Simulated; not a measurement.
Runs of the program on YbB6. Symmetry: Pm-3m, No. 221, cubic system. The conventional cell has a = 4.144 Å, b = 4.144 Å, c = 4.144 Å, α = 90.00°, β = 90.00°, γ = 90.00°. Around Yb (site symmetry m-3m) lie 24 B at 3.05 Å. Around B (site symmetry 4mm) lie 5 B at 1.72 Å.

```tsv
spin	fixed moment (μB)	pressure (GPa)	moment (μB)	largest force (eV/Å)
collinear, ferromagnetic start	1.5	-3.1	1.50	(c)
collinear, ferromagnetic start	1.0	-3.4	1.00	1.93
collinear, ferromagnetic start	1.2	-3.3	1.20	(b)
collinear, ferromagnetic start	0.5	-3.2	0.50	1.71
collinear, ferromagnetic start	0.8	-3.4	0.80	1.83
collinear, program default start	0.0	-2.9	0.00	(a)
collinear, ferromagnetic start	0.2	-2.9	0.20	1.64
collinear, ferromagnetic start	2.0	(d)	2.00	2.41
```

Alike in all rows: task single point; level PBEsol; potentials or basis built-in PAW; cell as given; k mesh 6 × 6 × 6; cutoff (eV) 420; smearing fermi-dirac 0.05 eV.

Question: Estimate the missing entries.

Answer: (a) 1.62; (b) 2.07; (c) 2.27; (d) -2.5.

Caveats: the total moment is fixed, so each spin has its own Fermi level; the PAW data sets come from PBE, with cores solved anew for the run's functional, which leaves a small shift of forces and pressure; forces of over 1 eV/Å show positions far from the minimum, so gaps and moduli don't describe the material at rest; the thresholds are loose for stress.

Run times: 8 timed runs behind this (PBEsol single point; inputs of 7 atoms) needed 2 to 4 s of wall time each (median 3.2 s), on 4 threads of Arm Neoverse V2. Launch command: `dft run input.yaml --threads 4 --pin off --max-ram 11264MiB --backend cpu --events-out ev --progress --plain --runs-dir out`. The hosts were shared, and the program was a development build.
